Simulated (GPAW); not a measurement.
# TiSe (P6_3/mmc) in GPAW: a series of runs

One crystal, TiSe, is run at these levels: PBEsol, LDA, PBE; tasks: band structure, phonons.

Everything below comes from runs of GPAW 26.7.0. Logs are shortened: lines on timing, memory, paths and dates and some standing lists are left out, and cuts for length are marked. The log counts tension as positive stress, the text compression.

**1. Starting point**

It takes space group P6_3/mmc (No. 194, hexagonal). Conventional cell: a = 3.559 Å, b = 3.559 Å, c = 6.220 Å, α = 90.00°, β = 90.00°, γ = 120.00°. Around Se (site symmetry -6m2) lie 6 Ti at 2.58 Å. Around Ti (site symmetry -3m) lie 6 Se at 2.58 Å.

**2. Band structure, PBEsol**

run.py

```python
from ase import Atoms
from ase.dft.bandgap import bandgap
from ase.io import write
from ase.units import GPa
from gpaw import GPAW, PW, setup_paths

setup_paths.insert(0, '.')

atoms = Atoms(['Se', 'Se', 'Ti', 'Ti'],
              cell=[[3.559, 0.0, 0.0],
                    [-1.7795, 3.0821844121, 0.0],
                    [0.0, 0.0, 6.22]],
              scaled_positions=[[0.6666666667, 0.3333333333, 0.75],
                                [0.3333333333, 0.6666666667, 0.25],
                                [0.0, 0.0, 0.5],
                                [0.0, 0.0, 0.0]],
              pbc=True)

calc = GPAW(mode=PW(600),
            xc='PBEsol',
            kpts={'size': (7, 7, 4), 'gamma': True},
            occupations={'name': 'fermi-dirac', 'width': 0.05},
            nbands=34,
            convergence={'density': 1e-05, 'energy': 1e-05},
            maxiter=150,
            txt='gpaw.txt')
atoms.calc = calc
energy = atoms.get_potential_energy()
forces = atoms.get_forces()
stress = atoms.get_stress()
calc.write('gs.gpw')
write('result.traj', atoms)
print(f'Energy: {energy:.6f} eV')
print('Forces (eV/A):')
print(forces.round(4))
print('Stress (GPa):', (stress / GPa).round(3))
print('Fermi level:', round(calc.get_fermi_level(), 4), 'eV')
print(f'Gap: {bandgap(calc)[0]:.4f} eV, direct: {bandgap(calc, direct=True)[0]:.4f} eV')

path = atoms.cell.bandpath('GMKGALHA,LM,KH', npoints=80, eps=1e-4)
bs_calc = calc.fixed_density(kpts=path, symmetry='off', nbands=50,
                             convergence={'bands': 'CBM+6.0', 'eigenstates': 1e-6}, txt='bands.txt')
bs = bs_calc.band_structure()
bs.write('bs.json')
print(f'Gap on the path: {bandgap(bs_calc)[0]:.4f} eV')
```

Potentials or basis: PAW data sets generated in the run's folder for this functional, pw.

Command:

```console
gpaw-setup -f PBEsol Se Ti
OMP_NUM_THREADS=1 python run.py
```

gpaw.txt:

```text
__  _  _
 | _ |_)|_||  |
 |__||  | ||/\| - 26.7.0

Input parameters:
  mode=PW(ecut=600.0),
  convergence={'density': 1e-05, 'energy': 1e-05},
  kpts=MonkhorstPack(size=(7, 7, 4), gamma=True),
  maxiter=150,
  nbands=34,
  occupations=Occupations(name='fermi-dirac', width=0.05),
  xc=XC(name='PBEsol')

Diagonalizing LCAO Hamiltonian
Converting LCAO to pw mode

            Se

       Ti
         Se

       Ti

Atoms  # Å, Bohr magnetons
|   | symbol |         x |        y |        z |    initial magnetic moments |
|---|--------|-----------|----------|----------|-----------------------------|
| 0 |     Se |  1.779500 | 1.027395 | 4.665000 | ( 0.0000,  0.0000,  0.0000) |
| 1 |     Se | -0.000000 | 2.054790 | 1.555000 | ( 0.0000,  0.0000,  0.0000) |
| 2 |     Ti |  0.000000 | 0.000000 | 3.110000 | ( 0.0000,  0.0000,  0.0000) |
| 3 |     Ti |  0.000000 | 0.000000 | 0.000000 | ( 0.0000,  0.0000,  0.0000) |

Unit cell  # Å
| periodic |         x |        y |        z |  lengths |     angles |
|----------|-----------|----------|----------|----------|------------|
|      yes |  3.559000 | 0.000000 | 0.000000 | 3.559000 |  90.000000 |
|      yes | -1.779500 | 3.082184 | 0.000000 | 3.559000 |  90.000000 |
|      yes |  0.000000 | 0.000000 | 6.220000 | 6.220000 | 120.000000 |

Number of symmetries: 12
Symmetry operations  # r_c * U_cc + t_c -> r_c
|    | kind |            matrix            |
|----|------|------------------------------|
|  0 |  σ   |  1, 1, 0,  0,-1, 0,  0, 0, 1 |
|  1 |  S6  |  1, 1, 0, -1, 0, 0,  0, 0,-1 |
|  2 |  E   |  1, 0, 0,  0, 1, 0,  0, 0, 1 |
|  3 |  C2  |  1, 0, 0, -1,-1, 0,  0, 0,-1 |
|  4 |  C2  |  0, 1, 0,  1, 0, 0,  0, 0,-1 |
|  5 |  C3  |  0, 1, 0, -1,-1, 0,  0, 0, 1 |
|  6 |  S6  |  0,-1, 0,  1, 1, 0,  0, 0,-1 |
|  7 |  σ   |  0,-1, 0, -1, 0, 0,  0, 0, 1 |
|  8 |  σ   | -1, 0, 0,  1, 1, 0,  0, 0, 1 |
|  9 |  i   | -1, 0, 0,  0,-1, 0,  0, 0,-1 |
| 10 |  C3  | -1,-1, 0,  1, 0, 0,  0, 0, 1 |
| 11 |  C2  | -1,-1, 0,  0, 1, 0,  0, 0,-1 |

BZ-sampling:
  Number of BZ points: 196
  Number of IBZ points: 28

  Monkhorst-Pack size: [7, 7, 4]
  Monkhorst-Pack shift: [0.0, 0.0, 0.125]

K-points  # in reciprocal-cell coordinates
|     |                                coordinates |     weight |
|-----|--------------------------------------------|------------|
|   0 | (  0.00000000,   0.00000000,   0.00000000) | 0.00510204 |
|   1 | (  0.00000000,   0.00000000,   0.25000000) | 0.01020408 |
|   2 | (  0.00000000,   0.00000000,   0.50000000) | 0.00510204 |
|   3 | (  0.14285714,   0.00000000,  -0.25000000) | 0.03061224 |
|   4 | (  0.14285714,   0.00000000,   0.00000000) | 0.03061224 |
|   5 | (  0.14285714,   0.00000000,   0.25000000) | 0.03061224 |
|   6 | (  0.14285714,   0.00000000,   0.50000000) | 0.03061224 |
|   7 | (  0.28571429,  -0.14285714,   0.00000000) | 0.03061224 |
|   8 | (  0.28571429,  -0.14285714,   0.25000000) | 0.06122449 |
|   9 | (  0.28571429,  -0.14285714,   0.50000000) | 0.03061224 |
| ... |                                            |            |
|  27 | (  0.42857143,   0.42857143,   0.50000000) | 0.03061224 |

Plane wave coefficients: 2307
Cutoff: 600.0 eV

Spin-components: 1 (collinear spins)
Bands:           34
Projectors:      22
Spin-degeneracy: 2
Datatype:        complex128

Parallelization:
  kpt:    1
  domain: 1
  band:   1

Density:
  Valence electrons: 36.0
  Components: 1
  Grid points: [21 21 36]
  Charge: 0.0  # |e|

Potential:
  Grid points: [21 21 36]

species:
  Se:
    name:    Selenium
    Z:       34.0
    valence: 6
    core:    28
    charge:  0.0  # [|e|]
    compensation charges:
      type: gauss
      rc: 0.27  # [Å]
      lmax: 2
    cutoffs:
      filter: 1.77  # [Å]
      core: 2.67  # [Å]
    projectors
    | kind |    occ | energy [eV] | rcut [Å] |
    |------|--------|-------------|----------|
    |   4s |  2.000 |     -17.281 |    0.847 |
    |   4p |  4.000 |      -6.511 |    1.005 |
    |    s |        |       9.930 |    0.847 |
    |    p |        |      20.700 |    1.005 |
    |    d |        |       0.000 |    0.847 |

    Using partial waves for Se as LCAO basis

  Ti:
    name:    Titanium
    Z:       22.0
    valence: 12
    core:    10
    charge:  0.0  # [|e|]
    compensation charges:
      type: gauss
      rc: 0.38  # [Å]
      lmax: 2
    cutoffs:
      filter: 2.23  # [Å]
      core: 1.02  # [Å]
    projectors
    | kind |    occ | energy [eV] | rcut [Å] |
    |------|--------|-------------|----------|
    |   3s |  2.000 |     -62.441 |    1.270 |
    |   4s |  2.000 |      -4.477 |    1.270 |
    |   3p |  6.000 |     -38.776 |    1.058 |
    |   4p |  0.000 |      -1.449 |    1.058 |
    |   3d |  2.000 |      -4.275 |    1.058 |
    |    d |        |      22.937 |    1.058 |

    Using partial waves for Ti as LCAO basis

Reference energy: -178512.158506  # eV

eigensolver:
  PPCG
  Converge bands: occupied
  niter=2

density mixing:
  MSR1-Mixer
  Pratt-step length: 0.05
  Maximum mixing coefficient: 0.75
  Old densities: 10
  SVD Regularization: 0.005
  Good broyden scale: 1.0
  Trust region scale: 1.0
  Backstep threshold: 4.0
  History deletion threshold: 6.0
  Fourier metric: weight=20.0, sigma=0.015

occupation numbers:
  Fermi-Dirac:
    width: 0.0500  # eV

poisson solver:
  ecut: 4800.0  # eV

xc functional:
  name: PBEsol with 2 nearest neighbor stencil

convergence criteria:
- Maximum integral of absolute [dens]ity change: 1e-05 electrons / valence electron
- Maximum [total energy] change in last 3 cyles: 1e-05 eV / valence electron
- Maximum integral of absolute [eigenst]ate change: 4e-08 eV^2 / valence electron
maximum number of iterations: 150

SCF iterations
|iter     | |      energy | eigst |  dens |
|---------|-|-------------|-------|-------|
|iter:   1| |  -26.623163 | +0.42 |       |
|iter:   2| |  -26.658862 | -1.90 | -1.45 |
|iter:   3| |  -26.910546 | -1.33 | -1.47 |
|iter:   4| |  -26.592328 | -1.46 | -1.47 |
|iter:   5| |  -26.576754 | -2.71 | -1.88 |
|iter:   6| |  -26.577371 | -3.87 | -2.43 |
|iter:   7| |  -26.577418 | -5.16 | -3.15 |
|iter:   8| |  -26.577476c| -6.17 | -3.48 |
|iter:   9| |  -26.577405c| -6.42 | -3.18 |
|iter:  10| |  -26.577404c| -7.62c| -4.35 |
|iter:  11| |  -26.577404c| -7.70c| -4.74 |
|iter:  12| |  -26.577404c| -8.17c| -5.41c|

Converged in 12 steps
Energy contributions relative to reference atoms: (reference = -178512.158506)

Energy contributions:
  Kinetic:          34.221276
  Coulomb:         -30.147109
  Zero:             -0.152105
  External:          0.000000
  Xc:              -30.485956
  Entropy:          -0.027022
  Spinorbit:         0.000000
  ----------------------------
  Free energy:     -26.590915
  Extrapolated:    -26.577404

dipole moment: (-11.299314, -19.570986, -19.747584)  # |e|*Ang

Fermi level: 10.194
Eigenvalues  # (at kpt = [0.000, 0.000, 0.000])
| band index |      eig [eV] | occ [0-2] |
|------------|---------------|-----------|
|          0 |       -46.944 |     2.000 |
|        ... |               |           |
|         13 |         7.874 |     2.000 |
|         14 |         8.294 |     2.000 |
|         15 |         8.528 |     2.000 |
|         16 |         8.528 |     2.000 |
|         17 |         9.740 |     2.000 |
|         18 |         9.740 |     2.000 |
[... 8 lines left out ...]
|         27 |        14.199 |     0.000 |
|         28 |        17.238 |     0.000 |
|        ... |               |           |
|         33 |        22.153 |     0.000 |

No gap
No difference between direct/indirect transitions

Forces  # eV/Ang
|       x |        y |        z |
|---------|----------|----------|
| 0.00000 |  0.00000 |  0.00000 |  # Se   0
| 0.00000 | -0.00000 | -0.00000 |  # Se   1
| 0.00000 |  0.00000 |  0.00000 |  # Ti   2
| 0.00000 |  0.00000 |  0.00000 |  # Ti   3

Stress tensor  # eV/Ang^3
|         x |         y |         z |
|-----------|-----------|-----------|
|  0.023950 | -0.000000 |  0.000000 |
| -0.000000 |  0.023950 | -0.000000 |
|  0.000000 | -0.000000 | -0.034602 |

# Writing to gs.gpw (mode='')
```

stdout:

```text
Energy: -26.577404 eV
Forces (eV/A):
[[ 0.  0.  0.]
 [ 0. -0. -0.]
 [ 0.  0.  0.]
 [ 0.  0.  0.]]
Stress (GPa): [ 3.837  3.837 -5.544 -0.     0.    -0.   ]
Fermi level: 10.194 eV
Gap: 0.0000 eV, direct: 0.0000 eV
Gap on the path: 0.0000 eV
```

Run time: 2.2 min. Hardware: 1 thread of Arm Neoverse V2, shared host; peak memory 0.42 GiB.

What came out:

```
Free energy             : -26.5909 eV
Pressure                : -0.7 GPa
Band gap along the path : none (metal or under the smearing width)
```

Stress tensor (GPa, compression positive):
```
-3.84  0.00  0.00
 0.00 -3.84  0.00
 0.00  0.00  5.54
```

Levels at the corners of the path, in eV from the Fermi level:
| point | band 14 | band 15 | band 16 | band 17 | band 18 | band 19 | band 20 | band 21 | band 22 | band 23 |
| --- | --- | --- | --- | --- | --- | --- | --- | --- | --- | --- |
| Γ | -2.32 | -1.90 | -1.67 | -1.67 | -0.45 | -0.45 | -0.43 | -0.43 | 1.19 | 1.19 |
| M | -4.92 | -4.47 | -3.38 | -2.05 | -0.29 | 0.70 | 1.11 | 1.29 | 1.43 | 1.92 |
| K | -4.96 | -4.96 | -4.53 | 0.15 | 0.36 | 0.36 | 0.51 | 0.51 | 1.48 | 2.29 |
| Γ | -2.32 | -1.90 | -1.67 | -1.67 | -0.45 | -0.45 | -0.43 | -0.43 | 1.19 | 1.19 |
| A | -3.40 | -3.40 | -3.40 | 0.10 | 0.10 | 0.10 | 0.10 | 0.12 | 0.12 | 2.36 |
| L | -4.59 | -4.00 | -4.00 | -1.05 | -1.05 | 1.24 | 1.24 | 1.45 | 1.45 | 2.04 |
| H | -5.67 | -4.66 | -4.66 | -0.29 | -0.29 | 0.80 | 0.80 | 1.48 | 1.48 | 1.51 |
| A | -3.40 | -3.40 | -3.40 | 0.10 | 0.10 | 0.10 | 0.10 | 0.12 | 0.12 | 2.36 |
| L | -4.59 | -4.00 | -4.00 | -1.05 | -1.05 | 1.24 | 1.24 | 1.45 | 1.45 | 2.04 |
| M | -4.92 | -4.47 | -3.38 | -2.05 | -0.29 | 0.70 | 1.11 | 1.29 | 1.43 | 1.92 |
| K | -4.96 | -4.96 | -4.53 | 0.15 | 0.36 | 0.36 | 0.51 | 0.51 | 1.48 | 2.29 |
| H | -5.67 | -4.66 | -4.66 | -0.29 | -0.29 | 0.80 | 0.80 | 1.48 | 1.48 | 1.51 |

**3. Band structure, LDA**

Edit run.py of step 2 so:

```diff
@@ -4,5 +4,3 @@
 from ase.units import GPa
-from gpaw import GPAW, PW, setup_paths
-
-setup_paths.insert(0, '.')
+from gpaw import GPAW, PW
 
@@ -19,3 +17,3 @@
 calc = GPAW(mode=PW(600),
-            xc='PBEsol',
+            xc='LDA',
             kpts={'size': (7, 7, 4), 'gamma': True},
```

Potentials or basis: the program's PAW data sets (release 1.2.1) made for this functional, pw.

Command:

```console
OMP_NUM_THREADS=1 python run.py
```

It took 2.3 min on 1 thread of Arm Neoverse V2, shared host; peak memory 0.42 GiB.

Results (log left out):

```yaml
Free_energy: -27.9898 eV
Pressure: -4.1 GPa
Band_gap_along_the_path: none (metal or under the smearing width)
```

Stress tensor (GPa, compression positive):
```
-6.88  0.00  0.00
 0.00 -6.88  0.00
 0.00  0.00  1.60
```

Levels at the corners of the path, in eV from the Fermi level:
```tsv
point	band 14	band 15	band 16	band 17	band 18	band 19	band 20	band 21	band 22	band 23
Γ	-2.29	-1.88	-1.65	-1.65	-0.45	-0.45	-0.43	-0.43	1.17	1.17
M	-4.86	-4.45	-3.34	-2.02	-0.29	0.68	1.09	1.27	1.41	1.89
K	-4.92	-4.92	-4.47	0.14	0.36	0.36	0.50	0.50	1.47	2.27
Γ	-2.29	-1.88	-1.65	-1.65	-0.45	-0.45	-0.43	-0.43	1.17	1.17
A	-3.38	-3.38	-3.38	0.10	0.10	0.10	0.10	0.13	0.13	2.34
L	-4.55	-3.97	-3.97	-1.03	-1.03	1.21	1.21	1.43	1.43	2.03
H	-5.61	-4.64	-4.64	-0.28	-0.28	0.79	0.79	1.45	1.45	1.50
A	-3.38	-3.38	-3.38	0.10	0.10	0.10	0.10	0.13	0.13	2.34
L	-4.55	-3.97	-3.97	-1.03	-1.03	1.21	1.21	1.43	1.43	2.03
M	-4.86	-4.45	-3.34	-2.02	-0.29	0.68	1.09	1.27	1.41	1.89
K	-4.92	-4.92	-4.47	0.14	0.36	0.36	0.50	0.50	1.47	2.27
H	-5.61	-4.64	-4.64	-0.28	-0.28	0.79	0.79	1.45	1.45	1.50
```

(Continued in part 2 of 2.)
